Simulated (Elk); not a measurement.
## ZrS₂: band gap against volume per atom

All results are calculated (Elk 11.2.3 patched). All-electron APW+lo DFT of a crystal at fixed atoms; Kohn-Sham levels at symmetry points; band -1 is the highest filled and +1 the lowest empty one at that point, spin up along a +z start moment, with the sphere and l that carry most of the state.

Cell of the first row (space group P-3m1, No. 164):
```
CELL_PARAMETERS angstrom
3.55590 0.00000 0.00000
-1.77790 3.07950 0.00000
0.00000 0.00000 5.73060
ATOMIC_POSITIONS crystal
Zr 0.00000 0.00000 0.00000
S 0.33333 0.66667 0.24920
S 0.66667 0.33333 0.75080
```

Settings of every row: method all-electron APW+lo; functional PBE; relativity scalar; k mesh 9x9x5; filling fermi-dirac; smearing width 0.0136 eV; radius times cutoff 8; density cutoff 16 1/bohr; wave l max 10; potential l max 7; inner l max 3; radial mesh scale 2; empty states per atom 8; radial step 4; loop limit 120; point nuclei yes; added local orbitals S d.

Atom:
| element | start moment (sign of the seed field) | sphere radius (Å) |
| --- | --- | --- |
| Zr | 0 | 1.27 |
| S | 0 | 1.0742 |
| S | 0 | 1.0742 |

Limits: a layered crystal: even scaling strains the bonds within the layers, so this curve is stiffer than the crystal under pressure; semilocal functionals tend to give too small a gap.

| row | volume per atom (Å³) | band gap (eV) | smallest direct gap on path (eV) |
| --- | --- | --- | --- |
| 1 | 20.917 | 0.718 | 1.551 |
| 2 | 21.362 | 0.748 | 1.565 |
| 3 | 21.807 | 0.774 | 1.56 |
| 4 | 22.03 | 0.786 | 1.557 |
| 5 | 22.252 | 0.796 | 1.554 |
| 6 | 22.475 | ? | ? |
| 7 | 22.698 | 0.819 | 1.546 |
| 8 | 23.143 | 0.837 | 1.537 |
| 9 | 23.588 | 0.854 | 1.528 |

Question: what band gap should row 6 give?

Worked fit of band gap. Take t = volume per atom − 22, in Å³. The shown rows have t = -1.083, -0.638, -0.193, 0.03, 0.252, 0.698, 1.143, 1.588. Least squares give band gap = 0.7841 + 0.05377 × t − 0.00626 × t² eV; a straight line predicts inner rows, each left out in turn, worse (root mean square 0.0035 against 0.00091 eV). The rows lie off it by -0.001, 0.001, 0.001, 0.000, -0.001, 0.000, 0.000, 0.000. The withheld row has t = 0.475, so the fit gives 0.7841 + 0.05377 × (0.475) − 0.00626 × (0.475)² = 0.808 eV.

The calculation gave 0.809 eV. The fit lies 0.001 eV (0.74 % of the column's range) below it, one unit of the last digit.

The other values of row 6: smallest direct gap on path 1.55 eV.

Time and hardware: 9 timed runs behind this (inputs of 3 atoms) needed 67 s to 2.7 min of wall time each (median 2.3 min), on one thread of various Arm Neoverse and Intel Xeon processors. Launch command: `OMP_NUM_THREADS=1 elk`. The hosts were shared with other jobs.
